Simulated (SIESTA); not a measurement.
# SnAu (Yuanjiangite) under changes of volume

One of the cells (22.210 Å³/atom); the others are scaled copies at fixed shape and fractional positions:

```
Au Sn
1.0
     4.31400    0.00000    0.00000
    -2.15700    3.73603    0.00000
     0.00000    0.00000    5.51200
Au Sn
2 2
Direct
  0.00000 0.00000 0.50000
  0.00000 0.00000 0.00000
  0.66667 0.33333 0.75000
  0.33333 0.66667 0.25000
```

* Program: SIESTA 5.4.2
* Functional: LDA
* Potentials or basis: PseudoDojo 0.4 standard (LDA files)
* Basis: DZP (energy shift 0.003 Ry; two zetas on semicore shells)
* Grid cutoff: 800 Ry
* Energy shift: 0.003 Ry
* k mesh: 7 × 7 × 5
* Occupations: fermi-dirac, width 0.05 eV
* Spin: no spin polarisation

```tsv
volume (Å³/atom)	energy over the lowest point (meV/atom)	pressure (GPa)
20.877	?	?
21.321	12.97	4.7
21.765	3.48	2.4
22.210	0.00	0.3
22.654	1.78	-1.5
23.098	8.13	-3.1
23.542	18.62	-4.6
```

Question: What does the run at 20.877 Å³/atom give?

Answer: Energy over the lowest point 29.35 meV/atom; pressure 7.4 GPa.

Worked out: A Birch-Murnaghan fit of order 3 (a polynomial in V^(-2/3)) to the other rows has its minimum at 22.27 Å³/atom with B0 = V·E''(V) = 93 GPa and B' = 5.4 at fixed shape and positions, which overstates the stiffness. It gives 29.22 meV/atom at 20.877 Å³/atom, against the run's 29.35, and -dE/dV = 7.2 GPa, against 7.4.

Energies are extrapolated to zero smearing.

Caveats: short orbitals over semicore shells can move pressures by several GPa; the basis of atomic orbitals isn't converged, which shifts pressures, moduli and gaps.

Timing: 7 timed runs behind this (LDA single point; inputs of 4 atoms) took 77 to 90 s of wall time each (median 86 s), on one thread of Arm Neoverse V2. Launch command of the longest: `siesta SnAu.fdf > SnAu.out 2>&1`. The hosts were shared with other jobs, which can slow a run.
